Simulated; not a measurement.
**Random displacements in Ta2O5**

The calculation used an electronic-structure code, DFT PBEsol, scalar-relativistic, plane waves, PAW. Cutoff 420 eV, Γ-centred 8×8×4 k-points, Gaussian smearing of 0.05 eV. Spin–orbit coupling is left out, which matters for the heavy elements here. No spin polarisation. Energies are free energies at this smearing, counted from the undisturbed cell; pressure is positive in compression.

Reference structure (relaxed at this level; it needn't be the usual structure):

```
Ta O
1.0
     3.83938    0.00000   -0.02739
     0.00000    3.85982    0.00000
    -1.86453    0.00000    6.51732
Ta O
2 5
Cartesian
  1.0046 0.0000 5.1450
  0.9702 0.0000 1.3449
  1.0078 1.9299 5.1900
  0.9670 1.9299 1.3000
  -0.9105 0.0000 5.6669
  2.8853 0.0000 0.8230
  0.9874 0.0000 3.2450
```

The atoms are displaced (Å, in the unstrained cell):

```
atom ux uy uz
 Ta1  -0.133   0.068  -0.055
 Ta2   0.028  -0.135  -0.082
  O3   0.044   0.294   0.150
  O4   0.004  -0.240   0.170
  O5   0.297   0.174  -0.098
  O6   0.003  -0.029   0.090
  O7  -0.243  -0.132  -0.175
```

The cell is not strained.

Question: What are the energy change, the stress and the forces?

Answer: ΔE = 534.9 meV/atom; stress (xx, yy, zz, yz, xz, xy; compression positive) (45.19, 11.97, 4.86, -2.04, -10.32, -4.72) GPa; gap on the mesh 2.53 eV.
```tsv
atom	Fx (eV/Å)	Fy	Fz
Ta1	14.76	2.73	-6.76
Ta2	-0.71	-0.91	1.75
O3	1.32	-5.25	0.14
O4	0.24	2.47	-1.45
O5	-16.86	1.21	4.19
O6	0.88	-0.39	-1.78
O7	0.36	0.14	3.91
```

Cost: 1 run of about 0.78 core-minutes, on Arm Neoverse V2 (shared hosts).